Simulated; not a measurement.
**Na2Te, relaxed**

The start is Na2Te, a crystal from a database, its volume scaled a little. Where does it settle when we relax cell and atoms, and what is it like there?

Computed, not measured: unnamed code, DFT, r2SCAN, no spin polarisation, plane waves, PAW.

## Step 1: The cell

The structure is cubic, space group Fm-3m (No. 225). The conventional cell has a = 7.332 Å, b = 7.332 Å, c = 7.332 Å, α = 90.00°, β = 90.00°, γ = 90.00°. Around Na (site symmetry -43m) lie 4 Te at 3.17 Å. Te (site symmetry m-3m) is surrounded by 8 Na at 3.17 Å.

The coordinates stand in the input below.

The first density is read from a saved solution for the starting cell.

## Step 2: Relaxing

Contents of input.yaml:

```yaml
crystal:
  lattice:
    - [0.0, 3.66589893, 3.66589893]
    - [3.66589893, 0.0, 3.66589893]
    - [3.66589893, 3.66589893, 0.0]
  atoms:
    - { symbol: Na, position: [0.25, 0.25, 0.25] }
    - { symbol: Na, position: [0.75, 0.75, 0.75] }
    - { symbol: Te, position: [0.0, 0.0, 0.0] }
  symmetry: { tolerance: 0.0003 }
kpoints:
  mp_grid: { grid: [6, 6, 6], shift: [0, 0, 0] }
magnetization:
  spin_polarized: false
scf:
  occupations: { method: fermi_dirac, width: 0.0179 }
  lower_state_search: "off"
hamiltonian:
  pseudopotentials: { kind: paw }
  xc: r2scan
basis:
  ecutwfc: 500
  fft_grid_basis: typed
relax:
  max_steps: 40
  cell: { p_target: 0.0 }
  f_tol: 0.03
output:
  forces: true
  stress: true
  eigenvalues: true
  bader: true
  populations: true
  elf: true
  write_potential: true
  volumetric_format: npy
  dos:
    e_range: [-12, 8]
    de: 0.05
    projected: { site_lists: { Na: [Na], Te: [Te] } }
  write_density: true
checkpoint:
  read: saved_state
```

Launch:

```bash
$ dft run input.yaml --threads 2 --pin off --max-ram 3584MiB --backend cpu --events-out ev --progress --plain --runs-dir out
```

The log of the run:

```text
Warning: RAYON_NUM_THREADS=2 ignored (pool sized by the plan → 2); use --threads N
Engine: dft, aarch64-unknown-linux-gnu
Pseudopotentials: kind: paw
Pseudopotential: Na, paw, valence charge 9, recommended cutoff 500 eV (meta_gga), Na.paw
Pseudopotential: Te, paw, valence charge 16, recommended cutoff 500 eV (meta_gga), Te.paw
Functional definition: r2SCAN
  parameter k0 = 0.174
  parameter k1 = 0.065
  parameter a1 = 4.9479
  exchange = r2scan_x(k0 = k0, k1 = k1, a1 = a1)
  correlation = r2scan_c
Crystal: 3 atoms, lattice volume = 98.531 Å³
Basis set: ecut = 500 eV, 2445 PW (Γ), exchange–correlation on 160×160×160 points (64 copies of the dense FFT grid, shifted against one another)
Bands: 21, of which v1, the nominal top of the filled ones, is band 17 counted from 1 (16 counted from 0)
Symmetry: 48 space group operations
Space group: Fm-3m (ITA 225), of the structure as read, at distance tolerance 1.4e-3 Å
k-points: 16 of 216
Non-local potential: Na, projectors of the file, l = 0: 3, l = 1: 2, l = 2: 1
Non-local potential: Te, projectors of the file, l = 0: 2, l = 1: 2, l = 2: 2, l = 3: 2
PAW form: soft (Blöchl's): semilocal exchange-correlation on the pseudo side does not see the compensation charge
PAW frozen core: Na, regenerated for the run's functional (the file was generated under x = pbe(κ = 0.804, μ = 0.2195149727645171), c = pbe(β = 0.06672455060314922))
PAW frozen core: Te, regenerated for the run's functional (the file was generated under x = pbe(κ = 0.804, μ = 0.2195149727645171), c = pbe(β = 0.06672455060314922))
PAW one-centre angular grid: Na, 302 points (default); XC on 339 of its mesh's 2595 points in the sphere
PAW one-centre angular grid: Te, 590 points (default); XC on 160 Gauss nodes
Initial density: read from a saved state, or passed on in memory by an earlier SCF of this step, an earlier step, the calling program or the single point that the run made first
Initial wavefunctions: pseudopotential atomic-orbital guess
Functional: x = r2scan, c = r2scan; τ floored in thin density (d = 2e-4 eV/Å³)
iter 1 solved again at ethr=3.38e-7 eV; its pass at ethr=3.10e-3 eV (dr2=1.15e-4 eV) is discarded
SCF iter   1: F=-9975.432140 eV  HF=-9975.431115 eV  |F-HF|=1.03e-3  |Δ(HF+E_count)|=         —  Δρ=5.46e-4  dr2=1.52e-4  dr2_τ=6.04e-5  ethr=3.38e-7  ⟨swp⟩=3.0  Hψ=2523  notcnv=0
preconditioner: auto → none  [insulator: Δε(μ)=2.605 eV  Ē_g=8.655 eV  σ=0.018 eV  W_gap=1.00  n_scr=14 (ndim 8)  ℏωp=10.6 eV  f_vac=0.172  D(μ)=0.00/eV (n_scr^D=0)  ε∞_Penn≈2.5]
SCF iter   2: F=-9975.432262 eV  HF=-9975.432210 eV  |F-HF|=5.21e-5  |Δ(HF+E_count)|=   1.09e-3  Δρ=2.67e-4  dr2=1.55e-5  dr2_τ=1.93e-5  ethr=3.38e-7  ⟨swp⟩=2.6  Hψ=745  notcnv=0
SCF iter   3: F=-9975.432270 eV  HF=-9975.432262 eV  |F-HF|=8.32e-6  |Δ(HF+E_count)|=   5.22e-5  Δρ=1.04e-4  dr2=2.66e-6  dr2_τ=3.06e-6  ethr=4.56e-8  ⟨swp⟩=2.1  Hψ=665  notcnv=0
SCF iter   4: F=-9975.432273 eV  HF=-9975.432273 eV  |F-HF|=1.54e-7  |Δ(HF+E_count)|=   1.08e-5  Δρ=9.43e-6  dr2=3.63e-8  dr2_τ=1.52e-8  ethr=2.94e-10  ⟨swp⟩=8.0  Hψ=2482  notcnv=0
SCF 1 converged in 4 iterations: F = -9975.432273 eV  dr2 = 3.63e-8
relax step   1: F+E_penalty+E_count = -9975.43227274 eV  Δ(F+E_penalty+E_count) = +0.000e0 eV  max|allowed force component| = 6.168e-18 eV/Å  Δτ_max = 0.0000 Å  P = -0.430 GPa  Ω = 98.531 Å³  (4 SCF iters, dr2 threshold 1.00e-7 eV, accepted)
Crystal: 3 atoms, lattice volume = 97.326 Å³
Initial density: handed on by an earlier stage of this run
Initial wavefunctions: those handed on with the density
iter 1 solved again at ethr=1.92e-7 eV; its pass at ethr=3.10e-3 eV (dr2=6.54e-5 eV) is discarded
SCF iter   1: F=-9975.434614 eV  HF=-9975.432078 eV  |F-HF|=2.54e-3  |Δ(HF+E_count)|=         —  Δρ=2.41e-4  dr2=7.83e-5  dr2_τ=7.69e-4  ethr=1.92e-7  ⟨swp⟩=3.0  Hψ=2171  notcnv=0
preconditioner: auto → none  [insulator: Δε(μ)=2.636 eV  Ē_g=8.702 eV  σ=0.018 eV  W_gap=1.00  n_scr=14 (ndim 8)  ℏωp=10.6 eV  f_vac=0.165  D(μ)=0.00/eV (n_scr^D=0)  ε∞_Penn≈2.5]
SCF iter   2: F=-9975.434693 eV  HF=-9975.434705 eV  |F-HF|=1.16e-5  |Δ(HF+E_count)|=   2.63e-3  Δρ=1.65e-4  dr2=3.12e-5  dr2_τ=1.96e-6  ethr=1.92e-7  ⟨swp⟩=2.0  Hψ=672  notcnv=0
SCF iter   3: F=-9975.434684 eV  HF=-9975.434716 eV  |F-HF|=3.25e-5  |Δ(HF+E_count)|=   1.14e-5  Δρ=1.95e-4  dr2=3.92e-5  dr2_τ=6.68e-7  ethr=9.17e-8  ⟨swp⟩=2.2  Hψ=612  notcnv=0
SCF iter   4: F=-9975.434696 eV  HF=-9975.434708 eV  |F-HF|=1.21e-5  |Δ(HF+E_count)|=   8.08e-6  Δρ=1.20e-4  dr2=1.29e-5  dr2_τ=3.52e-7  ethr=9.17e-8  ⟨swp⟩=2.3  Hψ=414  notcnv=0
SCF iter   5: F=-9975.434700 eV  HF=-9975.434703 eV  |F-HF|=2.91e-6  |Δ(HF+E_count)|=   4.71e-6  Δρ=5.56e-5  dr2=3.41e-6  dr2_τ=8.19e-8  ethr=3.81e-8  ⟨swp⟩=2.2  Hψ=519  notcnv=0
SCF iter   6: F=-9975.434702 eV  HF=-9975.434702 eV  |F-HF|=3.29e-7  |Δ(HF+E_count)|=   1.19e-6  Δρ=1.92e-5  dr2=4.04e-7  dr2_τ=1.01e-8  ethr=1.00e-8  ⟨swp⟩=2.9  Hψ=597  notcnv=0
SCF iter   7: F=-9975.434702 eV  HF=-9975.434702 eV  |F-HF|=1.19e-8  |Δ(HF+E_count)|=   1.40e-7  Δρ=3.73e-6  dr2=1.47e-8  dr2_τ=3.59e-10  ethr=8.82e-10  ⟨swp⟩=9.9  Hψ=2339  notcnv=0
SCF 2 converged in 7 iterations: F = -9975.434702 eV  dr2 = 1.47e-8
relax step   2: F+E_penalty+E_count = -9975.43470194 eV  Δ(F+E_penalty+E_count) = -2.429e-3 eV  max|allowed force component| = 1.022e-17 eV/Å  Δτ_max = 0.0000 Å  P = -0.191 GPa  Ω = 97.326 Å³  energy of the carried Pulay correction = +8.629e-5 eV  (7 SCF iters, dr2 threshold 3.00e-7 eV, accepted)
Crystal: 3 atoms, lattice volume = 96.384 Å³
iter 1 solved again at ethr=1.04e-7 eV; its pass at ethr=3.10e-3 eV (dr2=3.55e-5 eV) is discarded
SCF iter   1: F=-9975.435262 eV  HF=-9975.433706 eV  |F-HF|=1.56e-3  |Δ(HF+E_count)|=         —  Δρ=1.91e-4  dr2=4.78e-5  dr2_τ=4.82e-4  ethr=1.04e-7  ⟨swp⟩=3.1  Hψ=2026  notcnv=0
preconditioner: auto → none  [insulator: Δε(μ)=2.665 eV  Ē_g=8.736 eV  σ=0.018 eV  W_gap=1.00  n_scr=14 (ndim 8)  ℏωp=10.7 eV  f_vac=0.165  D(μ)=0.00/eV (n_scr^D=0)  ε∞_Penn≈2.5]
SCF iter   2: F=-9975.435310 eV  HF=-9975.435316 eV  |F-HF|=6.39e-6  |Δ(HF+E_count)|=   1.61e-3  Δρ=1.31e-4  dr2=1.91e-5  dr2_τ=1.29e-6  ethr=1.04e-7  ⟨swp⟩=2.0  Hψ=672  notcnv=0
SCF iter   3: F=-9975.435304 eV  HF=-9975.435324 eV  |F-HF|=1.95e-5  |Δ(HF+E_count)|=   7.32e-6  Δρ=1.52e-4  dr2=2.35e-5  dr2_τ=4.17e-7  ethr=5.60e-8  ⟨swp⟩=2.2  Hψ=612  notcnv=0
SCF iter   4: F=-9975.435311 eV  HF=-9975.435319 eV  |F-HF|=7.40e-6  |Δ(HF+E_count)|=   4.75e-6  Δρ=9.42e-5  dr2=7.96e-6  dr2_τ=2.13e-7  ethr=5.60e-8  ⟨swp⟩=2.1  Hψ=391  notcnv=0
SCF iter   5: F=-9975.435314 eV  HF=-9975.435316 eV  |F-HF|=1.65e-6  |Δ(HF+E_count)|=   2.91e-6  Δρ=4.22e-5  dr2=1.93e-6  dr2_τ=4.81e-8  ethr=2.34e-8  ⟨swp⟩=2.4  Hψ=558  notcnv=0
SCF iter   6: F=-9975.435315 eV  HF=-9975.435315 eV  |F-HF|=1.73e-7  |Δ(HF+E_count)|=   6.74e-7  Δρ=1.42e-5  dr2=2.14e-7  dr2_τ=5.71e-9  ethr=5.68e-9  ⟨swp⟩=2.9  Hψ=598  notcnv=0
SCF iter   7: F=-9975.435315 eV  HF=-9975.435315 eV  |F-HF|=7.65e-9  |Δ(HF+E_count)|=   7.15e-8  Δρ=3.03e-6  dr2=9.56e-9  dr2_τ=2.40e-10  ethr=2.68e-10  ⟨swp⟩=8.8  Hψ=2001  notcnv=0
SCF 3 converged in 7 iterations: F = -9975.435315 eV  dr2 = 9.56e-9
relax step   3: F+E_penalty+E_count = -9975.43531510 eV  Δ(F+E_penalty+E_count) = -6.132e-4 eV  max|allowed force component| = 1.600e-17 eV/Å  Δτ_max = 0.0000 Å  P = +0.007 GPa  Ω = 96.384 Å³  energy of the carried Pulay correction = +1.545e-4 eV  (7 SCF iters, dr2 threshold 9.11e-8 eV, accepted)
Initial wavefunctions: pseudopotential atomic-orbital guess (no wavefunctions were taken with the density)
iter 1 solved again at ethr=3.19e-8 eV; its pass at ethr=3.10e-3 eV (dr2=1.08e-5 eV) is discarded
SCF iter   1: F=-9975.435176 eV  HF=-9975.435176 eV  |F-HF|=6.06e-8  |Δ(HF+E_count)|=         —  Δρ=1.43e-5  dr2=2.64e-8  dr2_τ=1.72e-7  ethr=3.19e-8  ⟨swp⟩=4.1  Hψ=2708  notcnv=0
preconditioner: auto → none  [insulator: Δε(μ)=2.669 eV  Ē_g=8.734 eV  σ=0.018 eV  W_gap=1.00  n_scr=14 (ndim 8)  ℏωp=10.7 eV  f_vac=0.165  D(μ)=0.00/eV (n_scr^D=0)  ε∞_Penn≈2.5]
SCF iter   2: F=-9975.435176 eV  HF=-9975.435176 eV  |F-HF|=1.86e-8  |Δ(HF+E_count)|=   2.87e-7  Δρ=7.19e-6  dr2=5.37e-9  dr2_τ=5.74e-9  ethr=7.76e-11  ⟨swp⟩=2.1  Hψ=605  notcnv=0
SCF iter   3: F=-9975.435176 eV  HF=-9975.435176 eV  |F-HF|=1.11e-9  |Δ(HF+E_count)|=   1.81e-8  Δρ=1.81e-6  dr2=4.63e-10  dr2_τ=3.55e-10  ethr=1.58e-11  ⟨swp⟩=2.0  Hψ=608  notcnv=0
SCF iter   4: F=-9975.435176 eV  HF=-9975.435176 eV  |F-HF|=0.00e0  |Δ(HF+E_count)|=   1.27e-9  Δρ=5.86e-8  dr2=6.09e-13  dr2_τ=7.98e-13  ethr=1.00e-12  ⟨swp⟩=5.0  Hψ=1760  notcnv=0
SCF 4 converged in 4 iterations: F = -9975.435176 eV  dr2 = 6.09e-13
relax step   4: F+E_penalty+E_count = -9975.43517571 eV  Δ(F+E_penalty+E_count) = +1.394e-4 eV  max|allowed force component| = 1.330e-17 eV/Å  Δτ_max = 0.0000 Å  P = +0.005 GPa  Ω = 96.384 Å³  stress off target by 5.00e-3 GPa  SCF on the basis re-selected at this cell (its energy is not comparable with the rows above)  (4 SCF iters)
basis re-selected at this cell: Δ(F+E_penalty+E_count) = +1.394e-4 eV, ΔP = -0.002 GPa vs the last step (what re-selecting the basis moved, of the pressure what is left beyond the Pulay correction that the steps carried, after the strain that the cell walked since its last selection, with what the two solves' SCF thresholds leave and, on support functions, any second-order correction that the steps lacked; it is no measure of the basis error at this ecutwfc). This SCF's stress stands 5.00e-3 GPa from its target on what of the cell is left free (relax.cell.stress_tol is 5.00e-2 GPa) and its largest allowed force component is 1.33e-17 eV/Å (relax.f_tol is 3.00e-2 eV/Å): within both
SCF converged after 4 iterations
Free energy (F): -9975.435176 eV
Harris-Foulkes:  -9975.435176 eV  (|F-HF|=0.00e0)
Internal energy: -9975.435176 eV  (E = F + TS)
E sigma→0 (E₀):  -9975.435176 eV
Fermi energy:    3.920251 eV
--- Per-component energies (eV) ---
  E_band       = -786.654499
  E_kinetic    = 422.819853
  E_local      = -4335.544109  (includes V_loc(G=0)·N_el)
  E_nonlocal   = -77.890989
  E_hartree    = 1954.415329
  E_xc         = -189.287428
  E_vxc        = -222.779823  (∫ρ·V_xc dr)
  E_paw        = -5222.755309  (= ΣΔE_a)
  E_vpaw       = -498.742608  (= ΣTr[D̂ρ^β])
  E_aug_tail   = -0.000037  (compensation charges beyond the density's cutoff)
  E_vtau       = 16.652528  (kinetic-family band-sum trace: ∫τ·v_τ [+ j·A + Jᵃ·Aᵃ] dr)
  E_ewald      = -2527.424808
  E_core_change = 0.232321  (= ΣΔE_core)
  E_smearing   = -0.000000  (= −TS)
  E_closure    = 0.000000  (closes the sum)
  Σ components = -9975.435176   (vs F -9975.435176, Δ=0.00e0)
--- Forces (eV/Å), atoms counted from 1 ---
  atom   1  Na     0.00000000    -0.00000000     0.00000000
  atom   2  Na     0.00000000     0.00000000    -0.00000000
  atom   3  Te     0.00000000    -0.00000000    -0.00000000
  max |Σ_I F_I| component: 6.94e-18 eV/Å
--- Stress (GPa, compression-positive) ---
        0.004998      -0.000000      -0.000000
       -0.000000       0.004998      -0.000000
       -0.000000       0.000000       0.004998
  P = ⅓ Tr σ = 0.0050 GPa (0.050 kbar)
--- Band table (eV; the first three rows and the last of 16) ---
  k-point 0: bands = ["-50.7566", "-50.7541", "-32.7144", "-32.7144", "-32.7144", "-32.7066", "-32.7066", "-21.1778", "-21.1778", "-21.1778", "-21.1600", "-21.1600", "-21.1600", "-6.8662", "2.5732", "2.5732", "2.5732", "5.2417", "8.8932", "8.8932", "8.8932"]
  k-point 1: bands = ["-50.7564", "-50.7543", "-32.7144", "-32.7144", "-32.7143", "-32.7066", "-32.7066", "-21.1771", "-21.1767", "-21.1767", "-21.1616", "-21.1612", "-21.1612", "-6.8083", "1.9473", "2.5218", "2.5218", "5.9504", "8.7309", "9.0486", "9.0486"]
  k-point 2: bands = ["-50.7560", "-50.7547", "-32.7143", "-32.7143", "-32.7143", "-32.7066", "-32.7066", "-21.1749", "-21.1736", "-21.1736", "-21.1658", "-21.1646", "-21.1646", "-6.6868", "1.1106", "2.4256", "2.4256", "6.6365", "8.7528", "8.7528", "8.8986"]
  k-point 15: bands = ["-50.7555", "-50.7551", "-32.7143", "-32.7142", "-32.7142", "-32.7066", "-32.7065", "-21.1855", "-21.1827", "-21.1757", "-21.1634", "-21.1568", "-21.1558", "-6.5428", "1.1482", "1.6542", "1.8789", "6.6563", "8.1375", "9.4937", "9.9260"]
--- Relaxed structure (3 steps of the walk, 3 accepted, 1 SCFs on fresh bases) ---
  F+E_penalty+E_count = -9975.43517571 eV   max|allowed force component| = 1.330e-17 eV/Å   (the final SCF, on the basis selected at the relaxed cell)
  cell:  # Å, volume = 96.3840 Å³
    - [-3.5508373854241144e-34, 3.63907983475864, 3.63907983475864]
    - [3.63907983475864, 2.531762978844996e-34, 3.63907983475864]
    - [3.63907983475864, 3.63907983475864, -3.1846075205597434e-36]
  atoms:
    - { symbol: Na, position: [0.25, 0.25, 0.25] }
    - { symbol: Na, position: [0.7500000000000001, 0.7500000000000001, 0.7500000000000001] }
    - { symbol: Te, position: [2.2870647314868157e-35, -7.000287862078292e-36, 8.094795410546555e-36] }
--- Löwdin populations: 3 sites ---
  site symbol       q [e]
     0     Na      8.3964
     1     Na      8.3964
     2     Te     17.1339
  spilling = 0.002156 (of n_electrons = 34.000000)
--- Bader charges: 3 sites ---
  site symbol  charge [e]  shift [e]
     0     Na      0.8274     0.0001
     1     Na      0.8274     0.0001
     2     Te     -1.6548     0.0002
  estimated error of the sums over rays = 1.3e-4 e
```

Wall time 20 s (2 threads of Arm Neoverse V2, shared host); peak memory 0.63 GiB.

Step by step:

```
step  energy from step 1 (eV/cell)  largest force component (eV/Å)  pressure (GPa)  volume (Å³)
   1                        0.0000                          0.0000           -0.43        98.53
   2                       -0.0024                          0.0000           -0.19        97.33
   3                       -0.0030                          0.0000            0.01        96.38
   4                       -0.0029                          0.0000            0.00        96.38
```

Step 1 is the start. Step 4 repeats the geometry before on a plane-wave basis chosen anew for that cell, so the energy can jump there without any move; the table keeps such jumps.

| input's cell | before | after | change |
| --- | --- | --- | --- |
| a (Å) | 5.184 | 5.146 | -0.7 % |
| b (Å) | 5.184 | 5.146 | -0.7 % |
| c (Å) | 5.184 | 5.146 | -0.7 % |
| volume (Å³/atom) | 32.84 | 32.13 | -2.2 % |

## Step 3: Density of states

States per cell by energy window, from dos.tsv and pdos.tsv (tetrahedra; eV from the Fermi level):

```
from    to  total  Na s  Te p
-3.5  -3.0   0.03  0.01  0.02
-3.0  -2.5   1.70  0.38  1.29
-2.5  -2.0   1.12  0.13  0.97
-2.0  -1.5   2.79  0.05  2.68
-1.5  -1.0   0.36  0.00  0.35
-1.0  -0.5   0.00  0.00  0.00
-0.5   0.0   0.00  0.00  0.00
 0.0   0.5   0.00  0.00  0.00
 0.5   1.0   0.00  0.00  0.00
 1.0   1.5   0.00  0.00  0.00
 1.5   2.0   0.02  0.01  0.00
 2.0   2.5   0.18  0.07  0.02
 2.5   3.0   0.77  0.26  0.06
```

On the mesh the valence top lies at -1.35 eV and the conduction bottom at 1.32 eV on this scale.

## Step 4: How the electrons are shared

By element, from the tables in the log (a charge is positive for electrons lost): Löwdin charges also hold the electrons that the projection spills.

```
element  atoms  Bader charge (e)  Bader volume (Å³)  Löwdin charge (e)
     Na      2             +0.83               11.3              +0.60
     Te      1             -1.65               71.9              -1.13
```

## Step 5: Fields in real space

Maps in the plane spanned by b and c at height 0.750 along a (axes of the input's cell), one cell: b runs left to right (16 points from zero), c bottom to top (16 points), 60° apart. Near the nuclei they are pseudo-fields.

Valence density. Values in e/Å³, 16 rows by 16 columns:
```
 0.19  0.27  0.33  0.33  0.27  0.19  0.12  0.07  0.06  0.12  0.23  0.23  0.12  0.06  0.07  0.12
 0.11  0.16  0.20  0.22  0.20  0.16  0.11  0.07  0.07  0.24  1.40  3.12  1.40  0.24  0.07  0.07
 0.06  0.09  0.11  0.13  0.13  0.11  0.09  0.06  0.06  0.24  3.11 12.30 12.30  3.13  0.24  0.06
 0.04  0.05  0.06  0.07  0.08  0.07  0.06  0.05  0.04  0.12  1.40 12.30 20.80 12.30  1.40  0.12
 0.04  0.03  0.03  0.04  0.04  0.04  0.04  0.03  0.03  0.04  0.23  3.13 12.30 12.30  3.12  0.23
 0.05  0.02  0.02  0.02  0.02  0.02  0.02  0.02  0.02  0.02  0.05  0.23  1.40  3.11  1.40  0.23
 0.04  0.02  0.02  0.01  0.01  0.01  0.01  0.01  0.01  0.02  0.02  0.04  0.12  0.24  0.24  0.12
 0.04  0.03  0.02  0.01  0.01  0.01  0.01  0.01  0.01  0.01  0.02  0.03  0.04  0.06  0.07  0.06
 0.06  0.05  0.03  0.02  0.01  0.01  0.01  0.01  0.01  0.01  0.02  0.03  0.05  0.06  0.07  0.07
 0.11  0.09  0.06  0.04  0.02  0.01  0.01  0.01  0.01  0.01  0.02  0.04  0.06  0.09  0.11  0.12
 0.19  0.16  0.11  0.07  0.04  0.02  0.01  0.01  0.01  0.01  0.02  0.04  0.07  0.11  0.16  0.19
 0.30  0.27  0.20  0.13  0.08  0.04  0.02  0.01  0.01  0.01  0.02  0.04  0.08  0.13  0.20  0.27
 0.41  0.41  0.33  0.22  0.13  0.07  0.04  0.02  0.01  0.01  0.02  0.04  0.07  0.13  0.22  0.33
 0.46  0.52  0.46  0.33  0.20  0.11  0.06  0.03  0.02  0.02  0.02  0.03  0.06  0.11  0.20  0.33
 0.41  0.52  0.52  0.41  0.27  0.16  0.09  0.05  0.03  0.02  0.02  0.03  0.05  0.09  0.16  0.27
 0.30  0.41  0.46  0.41  0.30  0.19  0.11  0.06  0.04  0.04  0.05  0.04  0.04  0.06  0.11  0.19
```

ELF. Ten even steps from '0' (0.01) to '9' (0.78):
```
9999999300330039
9999999302787203
3899998302755720
0478887400751570
0035665300385583
0001333100037773
0000000000000220
0000000000000000
3431000000134333
9875300000357899
9998630000368999
9999863000368999
8899985100158999
8789997300037999
8778998400004899
9888999300000399
```

Atoms within 0.2 Å of the plane, in fractions of b and c: Na at (0.75, 0.75).

At the density minimum on some short contacts:

```
contact  length (Å)  minimum at (fraction)  density (e/Å³)   ELF
Na1–Te3       3.151                   0.38           0.079  0.04
Na1–Na2       3.639                   0.50           0.026  0.05
```

```
fraction  Na1–Te3  Na1–Na2
     0.2     1.59    0.606
     0.3    0.144    0.056
     0.4   0.0832   0.0273
     0.5    0.154   0.0258
     0.6    0.327   0.0273
     0.7    0.692    0.056
     0.8      3.3    0.606
```

(Smooth valence density in e/Å³ at fractions of each contact.)

## Step 6: Summary of results

```
                                      quantity                                                                      value
                                         moves                                                                          2
                                 energy gained                                                               1.0 meV/atom
                                  largest move                                                                     0.00 Å
          space group (0.01 Å), before / after                                                              Fm-3m / Fm-3m
                                          cell  a = 5.146 Å, b = 5.146 Å, c = 5.146 Å, α = 60.00°, β = 60.00°, γ = 60.00°
                                        volume                                                     32.13 Å³/atom (-2.2 %)
                           pressure at the end                                                                   0.00 GPa
formation energy (elements from separate runs)                                                              -1.13 eV/atom
                                    gap (mesh)                                                            2.67 eV, direct
                                 Bader charges                                                       Na +0.83, Te -1.65 e
```

In words: The volume shrank by 2.2 %, and the atoms end where they began within the cell; the energy fell by 1.0 meV per atom. With 48 symmetry operations imposed, the end may be a saddle point towards distortions that break them. There is a gap of 2.67 eV, direct at the points sampled; within 0.7 eV of the edges the states project mainly on Te p (97 %) below and Na s (65 %) and Te s (24 %) above. Spin-orbit coupling is left out, and with elements this heavy it can move the gap by tenths of an eV. At the density minimum between Na and Te (3.15 Å) the ELF is 0.04 and the density 0.08 e/Å³, a closed-shell (ionic or weak) contact. By Bader's partition Na gives up most (+0.83 e) and Te takes most (-1.65 e).

The gaps are Kohn-Sham values of a semilocal functional, not quasiparticle or optical gaps. Such gaps usually fall short of the measured ones; spin-orbit coupling, left out here, narrows gaps with Te, so the two errors partly cancel.
